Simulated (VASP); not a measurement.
## KCeS2 under changes of volume

One of the cells (29.024 Å³/atom); the others are scaled copies at fixed shape and fractional positions:

```xyz
4
Lattice="2.1319 1.2309 7.3736 -2.1319 1.2309 7.3736 0.0000 -2.4618 7.3736" Properties=species:S:1:pos:R:3 pbc="T T T"
Ce    0.0000    0.0000    0.0000
K     0.0000    0.0000   11.0604
S     0.0000    0.0000   16.2835
S     0.0000    0.0000    5.8373
```

The cell is a database's computed one.

- Program: VASP 6.6.1
- Functional: PBEsol
- Potentials or basis: VASP PAW PBE potentials, release 64 (Ce, K_sv, S)
- Cutoff: 520 eV
- k mesh: 7 × 7 × 7
- Occupations: fermi-dirac, width 0.05 eV
- Spin: collinear spin, ferromagnetic start
- Starting moments: [1.0, 0.0, 0.0, 0.0] μB

```csv
volume (Å³/atom),energy over the lowest point (meV/atom),pressure (GPa),largest force (eV/Å)
26.748,0.00,0.1,0.028
27.317,1.16,-0.9,0.123
27.886,?,?,?
29.024,23.38,-3.3,0.373
29.593,36.03,-4.0,0.446
30.162,50.91,-4.6,0.515
```

**Question.** What does the run at 27.886 Å³/atom give?

**Answer.** Energy over the lowest point 5.67 meV/atom; pressure -1.8 GPa; largest force 0.211 eV/Å.

Worked out: A Birch-Murnaghan fit of order 3 (a polynomial in V^(-2/3)) to the other rows has its minimum at 26.84 Å³/atom with B0 = V·E''(V) = 48 GPa and B' = 3.9 at fixed shape and positions, which overstates the stiffness. It gives 5.66 meV/atom at 27.886 Å³/atom, against the run's 5.67, and -dE/dV = -1.7 GPa, against -1.8.

Energies are extrapolated to zero smearing.

Caveats: the magnetic or orbital state may not be the lowest; the PAW data sets were made with another functional, which shifts forces and pressure a little; without U or exact exchange the f levels are misplaced, which can close gaps and shift moments and volumes.

Cost: 6 timed runs behind this (PBEsol equation of state; inputs of 4 atoms) took 14 to 16 min of wall time each (median 15 min), on one MPI rank of Intel Xeon 6975P-C (Granite Rapids). Launch command: `mpirun -np 1 vasp_std > vasp.out`. The hosts were shared with other jobs, which can slow a run.
